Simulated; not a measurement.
# NbAl3: the effect of functional

NbAl3:

```
Nb Al
1.0
    -1.87785    1.87785    4.20482
     1.87785   -1.87785    4.20482
     1.87785    1.87785   -4.20482
Nb Al
1 3
Direct
  0.00000 0.00000 0.00000
  0.25000 0.75000 0.50000
  0.75000 0.25000 0.50000
  0.50000 0.50000 0.00000
```

The cell comes from a database or a generator and needn't be the stable form of this composition.

The cell isn't the ideal one: volume scaled by 0.94.

Alike in all runs:

- Program: an electronic-structure code
- Task: single point
- Potentials or basis: built-in PAW
- k mesh: 10 × 10 × 10
- Occupations: fermi-dirac, width 0.05 eV
- Spin: no spin polarisation

```csv
functional,cutoff,pressure (GPa)
LDA,420 eV (not typed: the program's choice for these potentials),4.7
PBEsol,420 eV (not typed: the program's choice for these potentials),?
r2SCAN,500 eV (not typed: the program's choice for these potentials),9.4
```

**Question.** What does the run with functional PBEsol give?

**Answer.** Pressure 8.1 GPa.

Caveats: the PAW data sets come from PBE, with cores solved anew for the run's functional, which leaves a small shift of forces and pressure.

Wall time of the runs with 4 atoms in the input: PBEsol single point, 4.7 s; LDA single point, 4.7 s; r2SCAN single point, 18 s. They ran on one thread of Intel Xeon at 2.3 GHz. This isn't a like-for-like benchmark. The hosts were shared with other jobs. The program was a development build.
